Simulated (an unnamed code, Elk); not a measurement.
**Deep levels in Re**

```xyz
3
Lattice="1.3839 0.7990 6.6986 -1.3839 0.7990 6.6986 0.0000 -1.5980 6.6986" Properties=species:S:1:pos:R:3 pbc="T T T"
Re    0.0000    0.0000    0.0000
Re    0.0000    0.0000    4.4648
Re    0.0000    0.0000   15.6311
```

Atom numbers follow the list: Re1, Re2, Re3.

The cell is the one relaxed in the Materials Project (mp-975065), not relaxed further here; entries there can be hypothetical.

Spin polarisation is left out, and whether a magnetic state lies lower isn't shown here.

These are results of DFT, PBE, all-electron APW+lo, Dirac cores, scalar-relativistic bands in Elk 11.2.3 with local patches, not measurements.

Numerical set-up: a Γ-centred 12×12×12 k mesh, Fermi–Dirac smearing of 0.0272 eV, R·Kmax = 8 on the mean sphere radius, lmax = 10, no spin polarisation; the unnamed code's LAPW agrees with Elk's plain run of this crystal in finding no gap (where the two part, Elk's levels and gaps are left out).

Levels are Kohn–Sham eigenvalues in eV below the Fermi level. Cores are solved by the Dirac equation on point nuclei, without Breit or QED terms; the bands are scalar-relativistic. These are initial-state values: measured binding energies are usually larger (except deep s levels of the heaviest atoms), while splittings and shifts carry over better.

Re1 (sphere radius 2.39 bohr, 72.82 e inside): 1s 71559.3, 2s 12394.2, 2p1/2 11857.7, 2p3/2 10417.8, 3s 2865.5, 3p1/2 2626.4, 3p3/2 2313.7, 3d3/2 1912.83, 3d5/2 1844.95, 4s 593.93, 4p1/2 494.22, 4p3/2 421.26, 4d3/2 257.75, 4d5/2 244.27
Re2 (sphere radius 2.39 bohr, 72.82 e inside): 1s 71559.3, 2s 12394.1, 2p1/2 11857.7, 2p3/2 10417.8, 3s 2865.4, 3p1/2 2626.3, 3p3/2 2313.6, 3d3/2 1912.74, 3d5/2 1844.87, 4s 593.85, 4p1/2 494.13, 4p3/2 421.18, 4d3/2 257.67, 4d5/2 244.19

Q: What are the spin–orbit splittings of the core shells of Re1?

A: 2p 1439.9 eV, 3p 312.7 eV, 3d 67.9 eV, 4p 73.0 eV, 4d 13.5 eV.

Shifts from these values (positive: deeper below the Fermi level) under changes of the run:

```csv
change,Re1 1s (eV),Re1 4d5/2 (eV),Re2 1s (eV),Re2 4d5/2 (eV)
volume scaled by 0.94,-0.16,-0.12,-0.16,-0.13
volume scaled by 0.98,-0.05,-0.04,-0.05,-0.04
volume scaled by 1.01,+0.02,+0.02,+0.02,+0.02
volume scaled by 1.04,+0.09,+0.07,+0.09,+0.07
volume scaled by 0.96,-0.10,-0.08,-0.10,-0.08
volume scaled by 0.99,-0.02,-0.02,-0.03,-0.02
volume scaled by 1.02,+0.05,+0.04,+0.05,+0.04
volume scaled by 1.06,+0.13,+0.11,+0.14,+0.11
```

Wall-clock with 3 atoms in the input: unnamed code, 8 min, on one thread of various Arm Neoverse and Intel Xeon processors. Time covers all that its run computed. The hosts were shared with other jobs. The unnamed code was a development build.
